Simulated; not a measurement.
KMg3AlSi3O10F2 — 25Mg NMR of the central transition

Cell: a computed structure from the Materials Project (it need not be an observed phase), taken as it stands.

```xyz
20
Lattice="5.2945 0.0000 0.0000 2.6443 4.5877 0.0000 0.8489 1.5522 10.0018" Properties=species:S:1:pos:R:3 pbc="T T T"
K     2.1767    3.8427    9.8019
Mg    5.6892    3.8454    5.0611
Mg    3.0751    2.2848    5.0535
Mg    0.4393    0.7944    5.0513
Al    4.8262    5.3703    7.7520
Si    4.8288    2.3103    7.7922
Si    3.9696    0.7670    2.2780
Si    3.9592    3.8176    2.2796
O     8.5615    5.8430    8.3456
O     2.6571    4.6166    1.6892
O     4.8293    5.3691    6.0047
O     4.8293    2.3067    6.1277
O     3.9797    0.7825    3.8859
O     3.9445    3.8093    3.8870
O     3.3706    1.8973    8.3466
O     5.1995    3.7821    8.3404
O     5.3024    4.5583    1.7068
O     3.9292    2.2929    1.6831
F     2.1881    3.8399    5.9430
F     6.5735    2.3388    3.9889
```

Atoms are numbered from 1 in the order listed; like atoms form one site, named after its first atom.

Computed with an electronic-structure code: DFT, PBE, plane waves and PAW (field gradients read without the response of the frozen cores, which leaves them typically 4 to 6 % off), scalar-relativistic, 420 eV cutoff, Γ-centred 5×5×3 k-points, Fermi–Dirac smearing 0.02 eV.

25Mg has I = 5/2 and Q = 199.4 mb (Pyykkö 2018); at 21.1 T its Larmor frequency is ν₀ = 55.0 MHz. Only the quadrupole interaction is simulated: positions count from each site's isotropic chemical shift, and J coupling is left out, as are shift anisotropy and dipolar coupling, which fast spinning averages.

Problem. Simulate the second-order pattern (fast magic-angle spinning, Gaussian broadening 0.2 kHz) of site Mg4 (4 O at 1.99–2.14 Å, 2 F at 1.99–2.05 Å).

Solution. The calculation gives C_Q = -6.25 MHz and η = 0.95, so ν_Q = 0.937 MHz and the centre of gravity lies at -101 ppm (-5.55 kHz).

```json
{"offset (kHz)": "-12.93", "height": "0"}
{"offset (kHz)": "-12.49", "height": "0"}
{"offset (kHz)": "-12.05", "height": "10"}
{"offset (kHz)": "-11.61", "height": "15"}
{"offset (kHz)": "-11.17", "height": "15"}
{"offset (kHz)": "-10.72", "height": "16"}
{"offset (kHz)": "-10.28", "height": "17"}
{"offset (kHz)": "-9.84", "height": "18"}
{"offset (kHz)": "-9.40", "height": "19"}
{"offset (kHz)": "-8.96", "height": "20"}
{"offset (kHz)": "-8.52", "height": "21"}
{"offset (kHz)": "-8.08", "height": "23"}
{"offset (kHz)": "-7.63", "height": "25"}
{"offset (kHz)": "-7.19", "height": "29"}
{"offset (kHz)": "-6.75", "height": "60"}
{"offset (kHz)": "-6.31", "height": "84"}
{"offset (kHz)": "-5.87", "height": "100"}
{"offset (kHz)": "-5.43", "height": "69"}
{"offset (kHz)": "-4.99", "height": "54"}
{"offset (kHz)": "-4.55", "height": "46"}
{"offset (kHz)": "-4.10", "height": "40"}
{"offset (kHz)": "-3.66", "height": "37"}
{"offset (kHz)": "-3.22", "height": "34"}
{"offset (kHz)": "-2.78", "height": "31"}
{"offset (kHz)": "-2.34", "height": "29"}
{"offset (kHz)": "-1.90", "height": "27"}
{"offset (kHz)": "-1.46", "height": "26"}
{"offset (kHz)": "-1.02", "height": "25"}
{"offset (kHz)": "-0.57", "height": "24"}
{"offset (kHz)": "-0.13", "height": "18"}
{"offset (kHz)": "0.31", "height": "0"}
{"offset (kHz)": "0.75", "height": "0"}
```

At this cell the principal stresses reach 5 GPa in size with PBE, which can matter for small gradients. The largest force is 0.4 eV/Å, so the atoms aren't at the calculated equilibrium and relaxing them would move these values.

The run took 54 s of wall time (54 s of CPU time) and 0.89 GiB at its peak, on 1 thread of Intel Xeon 6975P-C (Granite Rapids) (x86_64; 4 cores open to the job, memory cap 2.5 GiB, no GPU), a shared host with a load of 0.5 a core.
